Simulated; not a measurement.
GdS: convergence with k mesh

Input of the first run (k mesh 3 × 3 × 3); the others differ in this setting and in those tied to it:

Contents of input.yaml:

```yaml
crystal:
  lattice:
    - [0.0, 2.7955983963, 2.7955983963]
    - [2.7955983963, 0.0, 2.7955983963]
    - [2.7955983963, 2.7955983963, 0.0]
  atoms:
    - { symbol: Gd, position: [0.0, 0.0, 0.0], spin: 7.0, spin_axis: [7.0, 0.0, 0.0] }
    - { symbol: S, position: [0.5, 0.5, 0.5] }
hamiltonian:
  xc: pbe
  pseudopotentials: { kind: paw_fr }
magnetization:
  noncollinear: true
  spin_orbit: true
kpoints:
  mp_grid: { grid: [3, 3, 3] }
scf:
  occupations: { method: cold, width: 0.1 }
output:
  forces: true
  stress: true
  eigenvalues: true
```

Potentials or basis: built-in PAW.

Launch:

```sh
$ dft run input.yaml --threads 2 --pin off --max-ram 5632MiB --backend cpu --events-out ev --progress --plain --runs-dir out
```

The cell comes from a database or a generator and needn't be the stable form of this composition.

Hardware: 2 threads of Arm Neoverse V1, on a shared host.

Task: The values tried are 3 × 3 × 3, 4 × 4 × 4, 5 × 5 × 5, 6 × 6 × 6, 7 × 7 × 7, 9 × 9 × 9, 11 × 11 × 11, 13 × 13 × 13, loosest first. From which on does the absolute moment stay within 0.02 μB of the tightest run that finished?

Result: From 11 × 11 × 11 on.

```csv
k mesh,"energy less the tightest run, at zero smearing (meV/atom)",pressure (GPa),absolute moment (μB),SCF cycles,CPU time (s),peak memory (GiB)
3 × 3 × 3,5.85,1.56,6.76,16,13,0.41
4 × 4 × 4,9.01,0.79,6.91,18,23,0.45
5 × 5 × 5,-10.53,0.59,6.84,19,29,0.47
6 × 6 × 6,-6.33,0.75,6.90,20,43,0.5
7 × 7 × 7,-0.09,0.86,6.81,17,54,0.53
9 × 9 × 9,-2.52,0.78,6.85,18,94,0.6
11 × 11 × 11,0.96,0.80,6.81,19,160,0.72
13 × 13 × 13,0.00,0.80,6.82,19,240,0.88
```

Against the tightest run, the energy stays within 1 meV/atom from 11 × 11 × 11 on; the pressure stays within 0.1 GPa from 6 × 6 × 6 on. Meshes of other sizes hit other points, so gaps and Fermi surfaces needn't settle smoothly. The tightest run that finished is the yardstick and may itself not be fully converged.

Caveat, for the tightest run too: a cell with one magnetic atom can't hold antiferromagnetic order, which such compounds often take; without U or exact exchange the f levels are misplaced, which can shift volumes; the thresholds are loose for stress. The state reached can hang on the start; a lower one may exist.
